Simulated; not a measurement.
**InP: moving In off its site**

InP, F-43m, a = 5.861 Å (as given, not relaxed at this level: 3.3 GPa). The program: PBE, PAW, 420 eV, Γ-centred 6×6×6 mesh on 8 atoms, Gaussian smearing 0.05 eV; no spin polarisation.

```yaml
crystal:
  lattice:
    - [5.86100, 0.00000, 0.00000]
    - [0.00000, -5.86100, 0.00000]
    - [0.00000, 0.00000, -5.86100]
  atoms:
    - { symbol: In, position: [0.00000, 0.50000, 0.50000] }
    - { symbol: In, position: [0.50000, 0.00000, 0.50000] }
    - { symbol: In, position: [0.50000, 0.50000, 0.00000] }
    - { symbol: In, position: [0.00000, 0.00000, 0.00000] }
    - { symbol: P, position: [0.75000, 0.75000, 0.75000] }
    - { symbol: P, position: [0.25000, 0.25000, 0.75000] }
    - { symbol: P, position: [0.25000, 0.75000, 0.25000] }
    - { symbol: P, position: [0.75000, 0.25000, 0.25000] }
```

Atom 1 (In) moves by x along the unit vector (0.707, -0.707, 0.000), with its periodic images; all else is held. y is the free energy of the cell over the start, F the force along the path summed over the moved atoms. Symmetry makes y even in x.

| x (Å) | y (meV) | F (eV/Å) |
| --- | --- | --- |
| -0.600 | ? | ? |
| -0.300 | 430.6 | 2.98 |
| 0.000 | 0.0 | 0.00 |
| 0.075 | 26.0 | -0.69 |
| 0.150 | 104.7 | -1.41 |
| 0.225 | 238.3 | -2.16 |
| 0.375 | 686.6 | -3.87 |
| 0.450 | 1012.8 | -4.85 |
| 0.525 | 1416.5 | -5.94 |

Question: Fit y = c2 x² + c4 x⁴ to the energies of the other rows, give the force constant, and predict energy and force of the missing row.

Answer: Least squares on the rows shown. y = 4614.1 x² + 1907.0 x⁴. The force constant is 2 c2 = 9.23 eV/Å², for the cell as given, at 3.3 GPa (for all images moving together, not for a lone atom). The force −dy/dx at the missing row is 7.18 eV/Å (computed 7.14). At x = -0.600 the fit asked for gives 1908.2 meV. The run gave 1906.1 meV, so the fit is 2.1 meV too high, a small miss on the scale of the series.

Run times: 9 of the runs behind this (PBE single point; inputs of 8 atoms) took 2.6 to 9 s of wall time each (median 7 s), on 2 threads of AMD EPYC 9R45 (Zen 5). Launch command: `dft run input.yaml --threads 2 --pin off --max-ram 5120MiB --backend cpu --events-out ev --progress --plain --runs-dir out`. The hosts were shared, so the times are rough. The program was a development build.
